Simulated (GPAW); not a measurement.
Input of a GPAW 26.7.0 run:

Contents of run.py:

```python
from ase import Atoms
from ase.calculators.mixing import SumCalculator
from ase.filters import FrechetCellFilter
from ase.io import write
from ase.optimize import BFGS
from dftd3.ase import DFTD3
from gpaw import GPAW, PW, setup_paths

setup_paths.insert(0, '.')

atoms = Atoms(['Rh', 'Rh'],
              cell=[[2.7309790422, 0.0, 0.0],
                    [-1.3654895211, 2.3650972278, 0.0],
                    [0.0, 0.0, 4.428489]],
              scaled_positions=[[0.3333333333, 0.6666666667, 0.25],
                                [0.6666666667, 0.3333333333, 0.75]],
              pbc=True)

calc = GPAW(mode=PW(600),
            xc='PBEsol',
            kpts={'size': (8, 8, 5), 'gamma': True},
            occupations={'name': 'fermi-dirac', 'width': 0.05},
            nbands=28,
            convergence={'density': 1e-05, 'forces': 0.0001},
            maxiter=150,
            txt='gpaw.txt')
atoms.calc = SumCalculator([calc, DFTD3(damping='d3bj', params_tweaks=dict(method='pbesol', atm=True))])
opt = BFGS(FrechetCellFilter(atoms), trajectory='relax.traj', logfile='-')
done = opt.run(fmax=0.02, steps=60)
calc.write('gs.gpw')
write('result.traj', atoms)
print('Converged:', done)
print('Cell:', atoms.cell.cellpar().round(4))
print('Volume:', round(atoms.get_volume(), 4))
print(atoms.get_scaled_positions().round(5))
```

Potentials or basis: PAW data sets generated in the run's folder for this functional, pw.

Run with:

```bash
$ gpaw-setup -f PBEsol Rh
$ OMP_NUM_THREADS=1 python run.py
```

(1) Estimate the relaxed cell.

(2) Estimate the dispersion energy per atom.

## Answers

(1) a = 2.682 Å, b = 2.682 Å, c = 4.315 Å, α = 90.00°, β = 90.00°, γ = 120.00°.

(2) -0.539 eV.

Caveat: the real-space grid changes only in steps as the cell moves.

Run time: the GPAW run behind this (2 atoms in its input) took 62 s of wall time on one thread of Intel Xeon Platinum 8488C (Sapphire Rapids). The host was shared with other jobs, which can slow a run.
